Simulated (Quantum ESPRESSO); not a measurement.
# LiF (Griceite) (Fm-3m) in Quantum ESPRESSO: a series of runs, part 2 of 3

Quantum ESPRESSO 7.5. Earlier steps stand in the parts before.

**3. Relaxation of cell and atoms, PBEsol+rVV10**

Contents of run.py:

```python
import numpy as np
from ase.calculators.espresso import Espresso, EspressoProfile
from ase.io import read

atoms = read('LiF.xyz')

input_data = {
    'control': {'calculation': 'scf', 'prefix': 'pwscf', 'outdir': './tmp', 'tprnfor': True, 'tstress': True, 'disk_io': 'low'},
    'system': {'ecutwfc': 84.0, 'nbnd': 10, 'input_dft': 'sla+pw+psx+psc+vv10', 'occupations': 'smearing', 'smearing': 'fd', 'degauss': 0.00367493},
    'electrons': {'conv_thr': 4e-10, 'electron_maxstep': 120, 'mixing_beta': 0.5},
}
pseudopotentials = {'F': 'F.upf', 'Li': 'Li.upf'}
profile = EspressoProfile(command='pw.x', pseudo_dir='pseudo')
dft = Espresso(profile=profile, input_data=input_data, pseudopotentials=pseudopotentials, kpts=(11, 11, 11), koffset=(0, 0, 0))
atoms.calc = dft

from ase.optimize import FIRE
from ase.filters import FrechetCellFilter
done = FIRE(FrechetCellFilter(atoms), trajectory='opt.traj').run(fmax=0.02, steps=30)
print('converged', done)
print('cell (A)', np.round(atoms.cell.cellpar(), 5))
print(f'energy {atoms.get_potential_energy():.8f} eV')
print('forces (eV/A)')
print(np.round(atoms.get_forces(), 6))
print('stress (eV/A^3, Voigt)')
print(np.round(atoms.get_stress(), 8))
print(f'Fermi level {dft.get_fermi_level():.4f} eV')
```

Contents of LiF.xyz:

```xyz
2
Lattice="0.0000000000 2.0140000000 2.0140000000 2.0140000000 0.0000000000 2.0140000000 2.0140000000 2.0140000000 0.0000000000" Properties=species:S:1:pos:R:3 pbc="T T T"
F      2.0140000000      2.0140000000      2.0140000000
Li     0.0000000000      0.0000000000      0.0000000000
```

Potentials or basis: PseudoDojo 0.4.1 SR PBE standard.

Run with:

```console
OMP_NUM_THREADS=1 python run.py
```

What it wrote:

```text
Step          Energy          fmax
FIRE:    0     -866.106741        0.178042
FIRE:    1     -866.107662        0.168852
FIRE:    2     -866.109316        0.150703
FIRE:    3     -866.111357        0.124321
FIRE:    4     -866.113347        0.090719
FIRE:    5     -866.114848        0.051317
FIRE:    6     -866.115510        0.008009
converged True
cell (A) [ 2.80412  2.80412  2.80412 60.      60.      60.     ]
energy -866.11550965 eV
forces (eV/A)
[[-0.  0.  0.]
 [ 0. -0. -0.]]
stress (eV/A^3, Voigt)
[0.00102742 0.00102742 0.00102742 0.         0.         0.        ]
Fermi level 5.5170 eV
```

espresso.pwi:

```text
&CONTROL
   calculation      = 'scf'
   tstress          = .true.
   tprnfor          = .true.
   outdir           = './tmp'
   prefix           = 'pwscf'
   disk_io          = 'low'
   pseudo_dir       = 'pseudo'
/
&SYSTEM
   nbnd             = 10
   ecutwfc          = 84.0
   occupations      = 'smearing'
   degauss          = 0.00367493
   smearing         = 'fd'
   input_dft        = 'sla+pw+psx+psc+vv10'
   ntyp             = 2
   nat              = 2
   ibrav            = 0
/
&ELECTRONS
   electron_maxstep = 120
   conv_thr         = 4e-10
   mixing_beta      = 0.5
/
&IONS
/
&CELL
/
&FCP
/
&RISM
/
ATOMIC_SPECIES
F 18.998403163 F.upf
Li 6.94 Li.upf

K_POINTS automatic
11 11 11  0 0 0

CELL_PARAMETERS angstrom
0.00000000000000 1.98281507907554 1.98281507907554
1.98281507907554 0.00000000000000 1.98281507907554
1.98281507907554 1.98281507907554 0.00000000000000

ATOMIC_POSITIONS angstrom
F 1.9828150791 1.9828150791 1.9828150791  
Li 0.0000000000 0.0000000000 0.0000000000
```

espresso.pwo:

```text
This program is part of the open-source Quantum ESPRESSO suite
     for quantum simulation of materials; please cite
         "P. Giannozzi et al., J. Phys.:Condens. Matter 21 395502 (2009);
         "P. Giannozzi et al., J. Phys.:Condens. Matter 29 465901 (2017);
         "P. Giannozzi et al., J. Chem. Phys. 152 154105 (2020);
     in publications or presentations arising from this work. More details at

Warning: card &CELL ignored
Warning: card &FCP ignored
Warning: card &RISM ignored

     IMPORTANT: XC functional enforced from input :
     Exchange-correlation= SLA+PW+PSX+PSC+VV10
                           (   1   4  10   8  26   0   0)
     Any further DFT definition will be discarded
     Please, verify this is what you really want

     Message from routine setup:
     using ibrav=0 with symmetry is DISCOURAGED, use correct ibrav instead

     G-vector sticks info
     --------------------
     sticks:   dense  smooth     PW     G-vecs:    dense   smooth      PW
     Sum         649     649    199                10969    10969    1917

     Using Slab Decomposition

     bravais-lattice index     =            0
     lattice parameter (alat)  =       5.2990  a.u.
     unit-cell volume          =     105.2139 (a.u.)^3
     number of atoms/cell      =            2
     number of atomic types    =            2
     number of electrons       =        10.00
     number of Kohn-Sham states=           10
     kinetic-energy cutoff     =      84.0000  Ry
     charge density cutoff     =     336.0000  Ry
     scf convergence threshold =      4.0E-10
     mixing beta               =       0.5000
     number of iterations used =            8  plain     mixing
     Exchange-correlation= SLA+PW+PSX+PSC+VV10
                           (   1   4  10   8  26   0   0)

     celldm(1)=   5.299026  celldm(2)=   0.000000  celldm(3)=   0.000000
     celldm(4)=   0.000000  celldm(5)=   0.000000  celldm(6)=   0.000000

     crystal axes: (cart. coord. in units of alat)
               a(1) = (   0.000000   0.707107   0.707107 )
               a(2) = (   0.707107   0.000000   0.707107 )
               a(3) = (   0.707107   0.707107   0.000000 )

     reciprocal axes: (cart. coord. in units 2 pi/alat)
               b(1) = ( -0.707107  0.707107  0.707107 )
               b(2) = (  0.707107 -0.707107  0.707107 )
               b(3) = (  0.707107  0.707107 -0.707107 )

     PseudoPot. # 1 for F  read from file:
     F.upf
     Pseudo is Norm-conserving + core correction, Zval =  7.0
     Generated using ONCVPSP code by D. R. Hamann
     Using radial grid of  832 points,  5 beta functions with:
                l(1) =   0
                l(2) =   0
                l(3) =   1
                l(4) =   1
                l(5) =   2

     PseudoPot. # 2 for Li read from file:
     Li.upf
     Pseudo is Norm-conserving, Zval =  3.0
     Generated using ONCVPSP code by D. R. Hamann
     Using radial grid of 1944 points,  4 beta functions with:
                l(1) =   0
                l(2) =   0
                l(3) =   1
                l(4) =   1

     atomic species   valence    mass     pseudopotential
     F                 7.00    18.99840     F ( 1.00)
     Li                3.00     6.94000     Li( 1.00)

     48 Sym. Ops., with inversion, found

   Cartesian axes

     site n.     atom                  positions (alat units)
         1        F      tau(   1) = (   0.7071068   0.7071068   0.7071068  )
         2        Li     tau(   2) = (   0.0000000   0.0000000   0.0000000  )

     number of k points=    56  Fermi-Dirac smearing, width (Ry)=  0.0037
                       cart. coord. in units 2pi/alat
        k(    1) = (   0.0000000   0.0000000   0.0000000), wk =   0.0015026
        k(    2) = (   0.0642824   0.0642824  -0.0642824), wk =   0.0120210
        k(    3) = (   0.1285649   0.1285649  -0.1285649), wk =   0.0120210
        k(    4) = (   0.1928473   0.1928473  -0.1928473), wk =   0.0120210
        k(    5) = (   0.2571297   0.2571297  -0.2571297), wk =   0.0120210
        k(    6) = (   0.3214122   0.3214122  -0.3214122), wk =   0.0120210
[... 48 lines left out ...]
        k(   55) = (  -0.0642824  -0.4499770   0.7071068), wk =   0.0360631
        k(   56) = (   0.0000000  -0.3856946   0.6428243), wk =   0.0360631

     Dense  grid:    10969 G-vectors     FFT dimensions: (  32,  32,  32)

     Initial potential from superposition of free atoms

     starting charge       9.9954, renormalised to      10.0000

Carrying out rVV10 run using the following parameters:
Nqs =      20    Nr_points =    1024   r_max =   100.000
b_value =  6.30000    beta =  0.00901
     q_mesh =  0.00010000  0.00030000  0.00058939  0.00100810
               0.00161396  0.00249058  0.00375900  0.00559430
               0.00824984  0.01209221  0.01765183  0.02569619
               0.03733578  0.05417739  0.07854596  0.11380545
               0.16482331  0.23864234  0.34545298  0.50000000

Gradients computed in Reciprocal space

     Starting wfcs are    6 randomized atomic wfcs +    4 random wfcs

     Self-consistent Calculation

     iteration #  1     ecut=    84.00 Ry     beta= 0.50
     Davidson diagonalization with overlap
     ethr =  1.00E-02,  avg # of iterations =  5.1

     Threshold (ethr) on eigenvalues was too large:
     Diagonalizing with lowered threshold

     Davidson diagonalization with overlap
     ethr =  8.24E-04,  avg # of iterations =  1.0

     total energy              =     -63.63789869 Ry
     estimated scf accuracy    <       0.08093828 Ry

     iteration #  2     ecut=    84.00 Ry     beta= 0.50
     Davidson diagonalization with overlap
     ethr =  8.09E-04,  avg # of iterations =  1.9

     total energy              =     -63.65718426 Ry
     estimated scf accuracy    <       0.00809848 Ry

     iteration #  3     ecut=    84.00 Ry     beta= 0.50
     Davidson diagonalization with overlap
     ethr =  8.10E-05,  avg # of iterations =  1.3

     total energy              =     -63.65824879 Ry
     estimated scf accuracy    <       0.00104110 Ry
[... 26 lines left out ...]
     total energy              =     -63.65832138 Ry
     estimated scf accuracy    <          9.5E-09 Ry

     iteration #  8     ecut=    84.00 Ry     beta= 0.50
     Davidson diagonalization with overlap
     ethr =  9.50E-11,  avg # of iterations =  2.0

     total energy              =     -63.65832138 Ry
     estimated scf accuracy    <          9.4E-10 Ry

     iteration #  9     ecut=    84.00 Ry     beta= 0.50
     Davidson diagonalization with overlap
     ethr =  9.37E-12,  avg # of iterations =  1.0

     End of self-consistent calculation

          k = 0.0000 0.0000 0.0000 (  1363 PWs)   bands (ev):

   -38.8330 -18.8244   1.2080   1.2080   1.2080  10.3604  25.6717  25.6717
    25.6718  25.6779

          k = 0.0643 0.0643-0.0643 (  1387 PWs)   bands (ev):

   -38.8268 -18.7898   0.9467   1.1869   1.1869  10.6108  22.9092  24.3921
    24.3921  26.7426

          k = 0.1286 0.1286-0.1286 (  1375 PWs)   bands (ev):

   -38.8100 -18.6949   0.2993   1.1316   1.1316  11.1858  20.4848  22.9756
    22.9756  27.7565

          k = 0.1928 0.1928-0.1928 (  1363 PWs)   bands (ev):

   -38.7881 -18.5654  -0.4646   1.0614   1.0614  11.7096  18.9333  21.7203
    21.7203  28.9819
[... 248 lines left out ...]
   -38.7377 -18.1342  -1.1905  -0.7139   0.4838  15.1056  16.5667  19.8022
    20.8390  28.1284

          k =-0.0643-0.4500 0.7071 (  1370 PWs)   bands (ev):

   -38.7346 -18.0860  -1.4788  -0.5808   0.3355  15.9398  16.5807  19.1175
    20.9947  26.0758

          k = 0.0000-0.3857 0.6428 (  1371 PWs)   bands (ev):

   -38.7339 -18.0861  -1.2002  -0.9171   0.3741  16.0733  16.2875  19.1804
    20.8515  27.9495

     the Fermi energy is     5.5170 ev

!    total energy              =     -63.65832138 Ry
     estimated scf accuracy    <          1.3E-11 Ry
     smearing contrib. (-TS)   =       0.00000000 Ry
     internal energy E=F+TS    =     -63.65832138 Ry

     The total energy is F=E-TS. E is the sum of the following terms:
     one-electron contribution =     -23.89517181 Ry
     hartree contribution      =      16.07392507 Ry
     xc contribution           =     -14.24477990 Ry
     ewald contribution        =     -41.59229475 Ry

     convergence has been achieved in   9 iterations

     Forces acting on atoms (cartesian axes, Ry/au):

     atom    1 type  1   force =    -0.00000000    0.00000000    0.00000000
     atom    2 type  2   force =     0.00000000   -0.00000000   -0.00000000

     Total force =     0.000000     Total SCF correction =     0.000000

     Computing stress (Cartesian axis) and pressure

          total   stress  (Ry/bohr**3)                   (kbar)     P=       -1.65
  -0.00001119  -0.00000000  -0.00000000           -1.65       -0.00       -0.00
  -0.00000000  -0.00001119  -0.00000000           -0.00       -1.65       -0.00
  -0.00000000  -0.00000000  -0.00001119           -0.00       -0.00       -1.65

=------------------------------------------------------------------------------=
   JOB DONE.
=------------------------------------------------------------------------------=
```

It took 64 s on 1 thread of Arm Neoverse V2, shared host; peak memory 0.09 GiB.

What came out:

```
Free energy                            : -866.1156 eV
Relaxed volume                         : 7.80 Å³/atom
Relaxed cell                           : a = 2.804 Å, b = 2.804 Å, c = 2.804 Å, α = 60.00°, β = 60.00°, γ = 60.00°
Space group after relaxing (to 0.05 Å) : Fm-3m (No. 225)
Energy gained by relaxing              : 4.4 meV/atom
Ionic steps                            : 7
Pressure after relaxing                : -0.2 GPa
Band gap on the k mesh                 : 9.15 eV, direct
```

The path:
```csv
step,energy change (eV),largest force (eV/Å),pressure (GPa),volume (Å³)
1,0.0000,0.0000,-3.49,16.34
2,-0.0009,0.0000,-3.32,16.29
3,-0.0026,0.0000,-2.98,16.21
4,-0.0046,0.0000,-2.48,16.09
5,-0.0066,0.0000,-1.82,15.94
6,-0.0081,0.0000,-1.04,15.77
7,-0.0088,0.0000,-0.16,15.59
```

Final structure:
```xyz
2
Lattice="0.0000 1.9828 1.9828 1.9828 0.0000 1.9828 1.9828 1.9828 0.0000" Properties=species:S:1:pos:R:3 pbc="T T T"
F     1.9828    1.9828    1.9828
Li    0.0000    0.0000    0.0000
```

Levels at points of the mesh, in eV from the valence-band top:
```
           k point  band 2  band 3  band 4  band 5  band 6  band 7  band 8  band 9
(0.00, 0.00, 0.00)  -20.03    0.00    0.00    0.00    9.15   24.46   24.46   24.46
```

Caveat: the potentials were made for another functional, which shifts forces and pressure; rVV10's parameter b was fitted to another functional; an odd mesh through Γ misses points on the zone boundary, where band edges often lie.

(Part 2 of 3 ends here.)
